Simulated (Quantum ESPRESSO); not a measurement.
ScB2 under changes of volume

One of the cells (10.083 Å³/atom); the others are scaled copies at fixed shape and fractional positions:

```
CELL_PARAMETERS angstrom
3.15000 0.00000 0.00000
-1.57500 2.72798 0.00000
0.00000 0.00000 3.52000
ATOMIC_POSITIONS crystal
Sc 0.00000 0.00000 0.00000
B 0.66667 0.33333 0.50000
B 0.33333 0.66667 0.50000
```

- Program: Quantum ESPRESSO 7.5
- Functional: PBE
- Potentials or basis: SSSP 1.3 efficiency PBE
- Cutoff: 816 eV
- Density cutoff: 5987 eV
- k mesh: 10 × 10 × 8
- Occupations: fermi-dirac, width 0.05 eV
- Spin: no spin polarisation

| volume (Å³/atom) | energy over the lowest point (meV/atom) | pressure (GPa) |
| --- | --- | --- |
| 9.478 | ? | ? |
| 9.679 | 8.49 | 7.6 |
| 9.881 | 1.62 | 3.2 |
| 10.083 | 0.00 | -0.7 |
| 10.284 | 3.17 | -4.3 |
| 10.486 | 10.66 | -7.6 |
| 10.688 | 22.10 | -10.6 |

Q: What does the run at 9.478 Å³/atom give?

A: Energy over the lowest point 21.16 meV/atom; pressure 12.4 GPa.

Worked out: A Birch-Murnaghan fit of order 3 (a polynomial in V^(-2/3)) to the other rows has its minimum at 10.05 Å³/atom with B0 = V·E''(V) = 192 GPa and B' = 3.9 at fixed shape and positions, which overstates the stiffness. It gives 21.11 meV/atom at 9.478 Å³/atom, against the run's 21.16, and -dE/dV = 12.5 GPa, against 12.4.

Energies are extrapolated to zero smearing.

Cost: 7 timed runs behind this (PBE single point; inputs of 3 atoms) took 21 to 22 s of wall time each (median 22 s), on one thread of Arm Neoverse V1. Launch command: `OMP_NUM_THREADS=1 pw.x -in pw.in > pw.out`. The hosts were shared, so the times are rough.
